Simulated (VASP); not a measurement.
A run of VASP 6.6.1 is set up as follows.

The input INCAR:

```
SYSTEM = GaP
  PREC = Accurate
  ENCUT = 600
  EDIFF = 1E-8
  ISMEAR = 0
  SIGMA = 0.03
  LREAL = .False.
  LASPH = .True.
  NELM = 80
  ALGO = Normal
  ISIF = 2
  LWAVE = .False.
  LCHARG = .False.
  LEPSILON = .True.
  KPAR = 2
```

Contents of KPOINTS:

```
regular mesh
0
Gamma
  15 15 7
  0 0 0
```

Contents of POSCAR:

```
GaP                                     
1.0
    3.8004826717      0.0000000000      0.0000000000
   -1.9002413358      3.2913145403      0.0000000000
    0.0000000000      0.0000000000      6.2673310162
  Ga              P             
     2     2
Direct
     0.6666666699999979    0.3333333300000021    0.5000930789675886
     0.3333333300000021    0.6666666699999979    0.0000930789675886
     0.6666666699999979    0.3333333300000021    0.8739069210324066
     0.3333333300000021    0.6666666699999979    0.3739069210323995
```

Potentials or basis: VASP PAW LDA potentials, release 64 (Ga_d, P).

Launch:

```sh
$ cat potpaw_LDA.64/Ga_d/POTCAR potpaw_LDA.64/P/POTCAR > POTCAR
$ mpirun -np 2 vasp_std > vasp.out
```

Problem. Estimate the electronic dielectric tensor (diagonal).

Solution. 10.23, 10.23, 10.67.

Problem. Predict the Born charges (mean of the diagonal).

Solution. Ga +2.00; P -2.00 e.

Problem. Estimate the band gap on the k mesh.

Solution. 1.30 eV, direct.

Electronic dielectric tensor:
```
10.23  0.00  0.00
 0.00 10.23  0.00
 0.00  0.00 10.67
```

Caveat: an odd mesh through Γ misses points on the zone boundary, where band edges often lie.

Time and hardware: the VASP run behind this (4 atoms in its input) took 52 min of wall time on 2 MPI ranks of Intel Xeon Platinum 8259CL (Skylake/Cascade Lake). The host was shared with other jobs.
